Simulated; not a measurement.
## LiMg under strains and displacements

These are results of DFT PBE, scalar-relativistic, plane waves, PAW, not measurements.

Cutoff 420 eV; k points 10×10×6 on the computed 6-atom cell (Γ-centred); Gaussian smearing, width 0.10 eV; no spin polarisation.

Reference cell:

```xyz
6
Lattice="5.4047 -1.6699 0.0000 5.4047 1.6699 0.0000 -2.3198 0.0000 6.7702" Properties=species:S:1:pos:R:3 pbc="T T T"
Li    8.7567    0.0000    1.0216
Li    5.4047    0.0000    0.0000
Li   -0.2670    0.0000    5.7486
Mg    7.3308    0.0000    4.6499
Mg    4.2449    0.0000    3.3851
Mg    1.1589    0.0000    2.1203
```

Each variant moves atoms of this cell by the vectors given, if any (Å), and then applies a symmetric strain (tensor components, Cartesian axes). The reference cell isn't relaxed at this level. Energies are per atom at zero smearing, counted from the lowest variant. Pressure is positive in compression.

1. strain (xx yy zz yz xz xy, %) 4.60 4.70 5.17 0.50 -0.10 -0.08; moves: Li1 (0.045, -0.145, 0.281); Li2 (0.150, -0.013, 0.040); Li3 (-0.167, -0.001, -0.252); Mg4 (0.072, -0.065, -0.211); Mg5 (-0.198, 0.107, -0.029); Mg6 (0.098, 0.115, 0.171)
2. strain (xx yy zz yz xz xy, %) -1.01 2.15 -0.68 -0.67 -0.68 -1.13; moves: Li1 (0.075, 0.079, 0.000); Li2 (-0.013, -0.033, -0.005); Li3 (0.012, -0.011, -0.002); Mg4 (-0.050, 0.030, -0.008); Mg5 (0.004, -0.025, 0.034); Mg6 (-0.027, -0.041, -0.019)
3. strain (xx yy zz yz xz xy, %) -4.03 -2.48 -4.25 -0.27 0.27 -2.00; moves: Li1 (-0.087, 0.111, 0.039); Li2 (0.024, -0.005, -0.052); Li3 (0.000, 0.094, 0.035); Mg4 (0.062, -0.014, -0.018); Mg5 (-0.024, -0.127, 0.001); Mg6 (0.025, -0.060, -0.005)

```csv
result,ΔE (meV/atom),P (GPa),largest force (eV/Å)
A,39.0,4.26,0.50
B,88.7,-0.99,0.92
C,0.0,0.27,0.26
```

Q: Which variant gave which result?

A: A is 3, B is 1, C is 2. The pressure falls as the cell grows: from the smallest volume to the largest the variants are 3, 2, 1.

Cost: 3 timed runs behind this (PBE single point; inputs of 6 atoms) took 53 to 69 s of wall time each, on one thread (processor not recorded). The program was a development build.
